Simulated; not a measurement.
The elements of this relaxed crystal are hidden behind letters.

```
lattice vectors (Å)
   2.0055    1.1579   12.0113
  -2.0055    1.1579   12.0113
   0.0000   -2.3157   12.0113
fractional positions
X 0.7102 0.7102 0.7102
X 0.2898 0.2898 0.2898
X 0.8670 0.8670 0.8670
X 0.1330 0.1330 0.1330
Z 0.0000 0.0000 0.0000
Z 0.5714 0.5714 0.5714
Z 0.4286 0.4286 0.4286
```

Theory: DFT PBE, scalar-relativistic, plane waves, PAW. Plane waves to 420 eV, a 12×12×12 mesh through Γ for the 7-atom cell and 0.10 eV Gaussian smearing; no spin polarisation.

| Property | Result |
| --- | --- |
| Space group | R-3m (No. 166) |
| Conventional cell | a = 4.011 Å, c = 36.034 Å |
| Volume per atom | 23.91 Å³ |
| Density | 5.63 g/cm³ |
| Formation energy | −0.05 eV/atom |
| Gap on the 12×12×12 mesh of the 7-atom cell | 0 eV (a metal) |

Energies are uncorrected and count from the elements' standard states at the same level.

Question: X is a p-block element of period 5 and Z is a p-block element of period 3. Which elements are they?

Answer: X = Sn, Z = P, so the formula is Sn4P3. Density times volume gives a mean mass of 5.63 × 23.91/1.6605 = 81.1 u per atom, and this set has 81.1 u. Around Sn on its first site lie 3 P at 2.80 Å and 3 P at 2.97 Å; around Sn on its second site lie 3 P at 2.69 Å; P on a site of symmetry -3m has 6 Sn at 2.80 Å; 1 more site not described. Other sets within the hints have nearly the same mass, so mass alone doesn't settle it; this one was computed.

An odd number of electrons in the primitive cell allows no gap without spin; a larger cell or a magnetic state could open one. The cell is a metal run without spin; a magnetic state may lie lower. Symmetry constrained the relaxation, so the result can be a saddle point.

Wall-clock times with 7 atoms in the input, where recorded: PBE single point, 29 s; PBE cell relaxation, 12 min. They ran on one thread of Intel Xeon at 2.7 GHz. Launch command: `dft run input.yaml --threads 1 --pin off --max-ram 2560MiB --backend cpu --events-out ev --progress --plain --runs-dir out`. The times give a sense of scale, and aren't a controlled comparison. The hosts were shared with other jobs. The program was a development build.
